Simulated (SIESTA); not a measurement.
**AlCu in SIESTA: convergence with EnergyShift**

Input of the first run (EnergyShift 0.05); the others differ in this setting and in those tied to it:

The input AlCu.fdf:

```
SystemName                      AlCu
SystemLabel                     AlCu
NumberOfSpecies                 2
NumberOfAtoms                   10
%block ChemicalSpeciesLabel
  1  29 Cu
  2  13 Al
%endblock ChemicalSpeciesLabel

LatticeConstant                 1.0 Ang
%block LatticeVectors
     4.0557218394     0.0000000000     0.0000000000
     2.0103045806     5.9866617049     0.0000000000
     2.0213045388     2.0893196188     5.6168710130
%endblock LatticeVectors
AtomicCoordinatesFormat         Fractional
%block AtomicCoordinatesAndAtomicSpecies
     0.0971540000     0.2223930000     0.5646990000  1  Cu
     0.8860820000     0.7745050000     0.4468680000  1  Cu
     0.2568700000     0.7622050000     0.7185910000  1  Cu
     0.7420180000     0.2390990000     0.2752170000  1  Cu
    -0.0072350000    -0.0014110000    -0.0036700000  1  Cu
     0.3772180000     0.0122910000     0.2372770000  2  Al
     0.6112480000     1.0009060000     0.7613770000  2  Al
     0.1607960000     0.5366510000     0.1527970000  2  Al
     0.8396830000     0.4644670000     0.8459290000  2  Al
     0.5056180000     0.5100830000     0.4995860000  2  Al
%endblock AtomicCoordinatesAndAtomicSpecies

%block kgrid.MonkhorstPack
    4   0   0  0.0
    0   3   0  0.0
    0   0   3  0.0
%endblock kgrid.MonkhorstPack
XC.Functional                   GGA
XC.Authors                      PBEsol
PAO.BasisSize                   DZP
PAO.EnergyShift                 0.05 Ry
Mesh.Cutoff                     800 Ry
OccupationFunction              FD
ElectronicTemperature           0.05 eV
MaxSCFIterations                120
SCF.MustConverge                false
SCF.Mixer.Method                Pulay
SCF.Mixer.Weight                0.25
SCF.Mixer.History               8
SCF.DM.Tolerance                5.0e-05
SCF.H.Tolerance                 1.0e-03 eV
WriteForces                     true
Charge.Mulliken                 end
%block PAO.Basis
  Cu 5
  n=3 0 2
    1.854 0.000
  n=4 0 2
    4.937 0.000
  n=3 1 2
    2.022 0.000
  n=4 1 1
    4.937
  n=3 2 2
    3.003 0.000
%endblock PAO.Basis
```

Potentials or basis: PseudoDojo 0.4 standard (PBEsol files), DZP (energy shift 0.05 Ry; two zetas on semicore shells).

Run with:

```bash
$ siesta < AlCu.fdf > AlCu.out 2>&1
```

The cell isn't the ideal one: atoms moved at random, drawn with an rms of 0.05 Å.

The cell comes from a database or a generator and needn't be the stable form of this composition.

Hardware: 1 thread of Intel(R) Xeon(R) Platinum 8488C (Sapphire Rapids) (shared host).

| EnergyShift | energy less the tightest run, at zero smearing (meV/atom) | pressure (GPa) | largest force (eV/Å) | SCF cycles | CPU time (s) | peak memory (GiB) |
| --- | --- | --- | --- | --- | --- | --- |
| 0.05 | 2387.42 | -23.86 | 0.963 | 15 | 74 | 0.46 |
| 0.03 | 1195.53 | -8.93 | 0.981 | 14 | 93 | 0.52 |
| 0.02 | 721.13 | -3.19 | 0.983 | 14 | 130 | 0.59 |
| 0.01 | 313.62 | -0.99 | 0.923 | 14 | 210 | 0.72 |
| 0.005 | 130.83 | -0.64 | 0.942 | 14 | 330 | 0.86 |
| 0.003 | 62.42 | -0.23 | 0.951 | 13 | 420 | 0.99 |
| 0.002 | 31.51 | 0.08 | 0.951 | 14 | 500 | 1 |
| 0.001 | 0.00 | 0.26 | 0.943 | 14 | 590 | 1.1 |

Not settled before the last step: the energy (to 1 meV/atom), the pressure (to 0.1 GPa), the largest force (to 0.005 eV/Å). The tightest run that finished is the yardstick and may itself not be fully converged.

Caveat, for the tightest run too: the k mesh is coarse (spacing up to 0.42 Å⁻¹), so the values aren't converged; short orbitals over semicore shells can move pressures by several GPa; the basis of atomic orbitals isn't converged, which shifts pressures, moduli and gaps.
